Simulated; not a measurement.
## LiBO$_{2}$ in the program, settings compared

Input:

```yaml
crystal:
  lattice:
    - [0.0, 4.178302, 0.0]
    - [4.178302, 0.0, 0.0]
    - [2.089151, 2.089151, -3.241791]
  atoms:
    - { symbol: Li, position: [0.5, 0.5, 0.0] }
    - { symbol: Li, position: [0.25, 0.75, 0.5] }
    - { symbol: B, position: [0.0, 0.0, 0.0] }
    - { symbol: B, position: [0.75, 0.25, 0.5] }
    - { symbol: O, position: [0.375, 0.2824, 0.75] }
    - { symbol: O, position: [0.7176, 0.125, 0.25] }
    - { symbol: O, position: [0.875, 0.9676, 0.75] }
    - { symbol: O, position: [0.0324, 0.625, 0.25] }
  symmetry: { tolerance: 0.0003 }
kpoints:
  mp_grid: { grid: [6, 6, 6], shift: [0, 0, 0] }
magnetization:
  spin_polarized: false
scf:
  occupations: { method: fermi_dirac }
hamiltonian:
  pseudopotentials: { kind: paw }
  xc: r2scan
basis:
  ecutwfc: 500
output:
  forces: true
  stress: true
  eigenvalues: true
```

Run with:

```bash
dft run input.yaml --threads 1 --pin off --max-ram 2560MiB --backend cpu --events-out ev --progress --plain --runs-dir out
```

Origin of the cell: a database entry, scaled a little.

The smearing width isn't typed, so it takes its default of 0.1 eV.

Output of this run (shortened):

```
Pseudopotentials: kind: paw
Pseudopotential: Li, paw, valence charge 3, recommended cutoff 500 eV (meta_gga), Li.paw
Pseudopotential: B, paw, valence charge 3, recommended cutoff 500 eV (meta_gga), B.paw
Pseudopotential: O, paw, valence charge 6, recommended cutoff 500 eV (meta_gga), O.paw
Functional definition: r2SCAN
  exchange = r2scan_x(k0 = k0, k1 = k1, a1 = a1)
  correlation = r2scan_c
Crystal: 8 atoms, lattice volume = 56.596 Å³
Basis set: ecut = 500 eV, 1427 PW (Γ), exchange–correlation on 128×128×128 points (64 copies of the dense FFT grid, shifted against one another)
Bands: 26, of which v1, the nominal top of the filled ones, is band 18 counted from 1 (17 counted from 0)
Symmetry: 8 space group operations
[… 10 lines left out …]
Initial density: superposition of atomic densities (neutral atoms: chi_scale 0, normalization atom), corrected by the library's trained network
Functional: x = r2scan, c = r2scan; τ floored in thin density (d = 2e-4 eV/Å³)
SCF iter   1: F=—  HF=-3007.489188 eV  Δρ=1.04e-2  dr2=4.90e-2  dr2_τ=6.84e-1
SCF iter   2: F=—  HF=-3007.800366 eV  Δρ=5.62e-3  dr2=6.18e-3  dr2_τ=1.43e-3  defer=93
SCF iter   3: F=—  HF=-3007.801493 eV  Δρ=1.62e-3  dr2=6.79e-4  dr2_τ=1.14e-4  defer=63
SCF iter   4: F=—  HF=-3007.801555 eV  Δρ=2.96e-4  dr2=2.26e-5  dr2_τ=4.01e-6  defer=63
SCF iter   5: F=—  HF=-3007.801557 eV  Δρ=6.77e-5  dr2=1.35e-6  dr2_τ=1.44e-7  defer=63
SCF iter   6: F=-3007.801558 eV  HF=-3007.801558 eV  Δρ=1.08e-5  dr2=1.74e-8  dr2_τ=4.17e-9
SCF 1 converged in 6 iterations: F = -3007.801558 eV  dr2 = 1.74e-8
SCF converged after 6 iterations
Free energy (F): -3007.801558 eV
Harris-Foulkes:  -3007.801558 eV  (|F-HF|=2.73e-8)
Internal energy: -3007.801558 eV  (E = F + TS)
E sigma→0 (E₀):  -3007.801558 eV
Fermi energy:    9.399225 eV
--- Per-component energies (eV) ---
  E_band       = -219.549939
  E_kinetic    = 863.828408
  E_local      = -1633.917193  (includes V_loc(G=0)·N_el)
  E_nonlocal   = 145.689363
  E_hartree    = 551.308390
  E_xc         = -381.106579
  E_vxc        = -541.457245  (∫ρ·V_xc dr)
  E_paw        = -847.395618  (= ΣΔE_a)
  E_vpaw       = -190.105341  (= ΣTr[D̂ρ^β])
  E_aug_tail   = 0.004399  (compensation charges beyond the density's cutoff)
  E_vtau       = 33.793409  (kinetic-family band-sum trace: ∫τ·v_τ [+ j·A + Jᵃ·Aᵃ] dr)
  E_ewald      = -1706.048080
  E_core_change = -0.164648  (= ΣΔE_core)
  E_smearing   = -0.000000  (= −TS)
  Σ components = -3007.801558   (vs F -3007.801558, Δ=0.00e0)
--- Forces (eV/Å), atoms counted from 1 ---
  atom   1  Li    -0.000000     0.000000     0.000000
  atom   2  Li    -0.000000    -0.000000     0.000000
  atom   3  B      0.000000    -0.000000    -0.000000
  atom   4  B      0.000000    -0.000000     0.000000
  atom   5  O      0.167322     0.000000     0.000000
  atom   6  O      0.000000    -0.167322     0.000000
  atom   7  O     -0.167322     0.000000     0.000000
  atom   8  O      0.000000     0.167322     0.000000
  max |Σ_I F_I| component: 0.00e0 eV/Å
--- Stress (GPa, compression-positive) ---
        2.085981       0.000000      -0.000000
        0.000000       2.085981       0.000000
        0.000000       0.000000       2.499188
  P = ⅓ Tr σ = 2.2237 GPa (22.237 kbar)
```

The same input was run again with these changes:

1. `scf.occupations.method` fermi_dirac → gaussian; `scf.occupations.width` default → 0.2
2. `hamiltonian.pseudopotentials` { kind: paw } → { kind: nc, accuracy: standard }
3. `basis.ecutrho_ratio` default → 6

```tsv
run	end	SCF iterations	P (GPa)	max force component (eV/Å)	moment (μB)	ΔE(σ→0) (meV/atom)
base	converged	6	2.22	0.167	–	0
1	converged	6	2.22	0.167	–	0.00
2	converged	7	11.82	0.956	–	–
3	converged	6	2.22	0.167	–	0.00
```

Energies are compared only where functional, datasets, charge and starting cell are the same.

Run 1: wide smearing.
Run 2: the cutoff lies below the datasets' advice; the norm-conserving files were made for PBE, not for this functional.

Time of the base run: 8.7 s on 1 thread of Arm Neoverse V2, on a shared host, peak memory 0.43 GiB, from the program's own first density.
